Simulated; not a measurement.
NbRh:

```
Rh Nb
1.0
     2.84200    0.00000    0.00000
     0.00000    2.84200    0.00000
     0.00000    0.00000    3.80900
Rh Nb
1 1
Direct
  0.50000 0.50000 0.50000
  0.00000 0.00000 0.00000
```

Base run:

| Item | Value |
| --- | --- |
| Program | unnamed code |
| Functional | LDA |
| Potentials or basis | built-in PAW |
| Cutoff | 420 eV (not typed: the program's choice for these potentials) |
| k mesh | 7 × 7 × 5 |
| Occupations | fermi-dirac, width 0.05 eV |
| Spin | spin-orbit coupling, no magnetisation |

Its results: band gap on the k mesh none (metal or under the smearing width); pressure -5.4 GPa.

Q: The run is repeated on the same cell with these changes: functional from LDA to PBEsol. What comes out?

A: Band gap on the k mesh none (metal or under the smearing width); pressure -0.4 GPa.

PBEsol binds less tightly than LDA, so the same cell stands under more pressure.

Caveats: the PAW data sets come from PBE, with cores solved anew for the run's functional, which leaves a small shift of forces and pressure.

Wall times with 2 atoms in the input: LDA band structure with spin-orbit coupling, 11 s; PBEsol band structure with spin-orbit coupling, 18 s. They ran on 2 threads of Arm Neoverse V1. The times give a sense of scale, and aren't a controlled comparison. The hosts were shared, and the program was a development build.
